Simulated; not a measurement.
## Nb as a substitutional atom in several crystals

Calculated with a plane-wave PAW code (scalar-relativistic, PAW set soft_2), not measured. Atoms are relaxed in small periodic supercells at the host's cell. Formation energies are those of the neutral defect, with atoms from and to the elements' standard states and no corrections; they are left out where an element with a U changes, an open 4f shell is known to end too high at times, atoms moved far or the cell holds a carrier in a band. Levels (charge-transition levels between lowest states, in eV over the host's valence band top) are given only between neighbouring charges that were both run, relaxed alike and hold no carrier in the host's bands; gaps are mostly too small at this level of theory, and levels shift with them. Distances are those to the atoms of the nearest element, out to 1.25 times the shortest (mean and range); atoms of other elements can lie among them. They are left out where the atom moved off its site or the cell is too small to hold the shell. Moments under 0.05 μB aren't shown.

| host | gap of the host (eV) | method | host atoms | formation energy (eV) | moment on the added atom (μB) | nearest element, host → defect (Å) | levels (eV) | notes |
| --- | --- | --- | --- | --- | --- | --- | --- | --- |
| SiO2 (group 122), on Si | 5.8 | PBEsol | 24 | 3.04 | 0.42 | 4 O: 1.62 → 1.91 | – | a |
| SiO2 (group 122), on Si | 5.7 | PBE | 24 | 2.69 | 0.43 | 4 O: 1.63 → 1.92 | – | a |
| HfSiO4 (group 141), on Hf | 5.4 | PBEsol | 36 | 3.95 | 0.52 | 8 O: 2.18 (2.11 to 2.25) → 2.17 (2.12 to 2.21) | (+1/0) 2.96 | a |
| HfSiO4 (group 141), on Hf | 5.3 | PBE | 36 | 3.88 | 0.55 | 8 O: 2.21 (2.14 to 2.28) → 2.19 (2.15 to 2.23) | (+1/0) 2.75 | a |
| HfO2 (group 14), on Hf | 4.0 | PBE | 24 | 3.37 | 0.43 | 7 O: 2.16 (2.05 to 2.27) → 2.15 (2.00 to 2.30) | – | b |
| HfO2 (group 14), on Hf | 4.0 | PBEsol | 24 | 3.41 | 0.40 | 7 O: 2.14 (2.04 to 2.23) → 2.12 (2.00 to 2.24) | – | b |
| ZrO2 (group 14), on Zr | 3.6 | PBE | 24 | 3.22 | 0.40 | 7 O: 2.17 (2.06 to 2.30) → 2.14 (2.00 to 2.31) | (+1/0) 3.00 | b |
| ZrO2 (group 14), on Zr | 3.6 | PBEsol | 24 | – | 0.36 | 7 O: 2.15 (2.05 to 2.25) → 2.12 (2.00 to 2.24) | – | b c |

Notes: a, atoms kept the symmetry of the start, so a distorted state could lie lower; b, one start alone; c, the neutral cell holds a carrier in a band of the host.

Among the PBE rows the formation energy rises in the order SiO2 (group 122), on Si (2.69), ZrO2 (group 14), on Zr (3.22), HfO2 (group 14), on Hf (3.37), HfSiO4 (group 141), on Hf (3.88).

Caveats: small cells.

Timing: 50 of the runs behind this took 0.98 s to 4 min of wall time each (median 22 s), on 8 threads of various Arm Neoverse and Intel Xeon processors. Of these: PBEsol single point (4 runs, 24 to 36 atoms), 1 to 7.7 s each; PBE single point (4 runs, 24 to 36 atoms), 0.98 to 3.4 s each; PBE cell relaxation (6 runs, 6 to 12 atoms), 5.6 to 34 s each; PBEsol relaxation (8 runs, 24 to 36 atoms), 6.2 to 79 s each; PBEsol phonon run (4 runs), 26 s to 3.4 min each; PBE phonon run (4 runs), 25 s to 4 min each. Launch command: `dft run input.yaml --threads 8 --pin off --max-ram 16384MiB --backend cpu --events-out ev --progress --plain --runs-dir out`. Each time covers all that its run computed. The machines were shared, and the program was a development build.
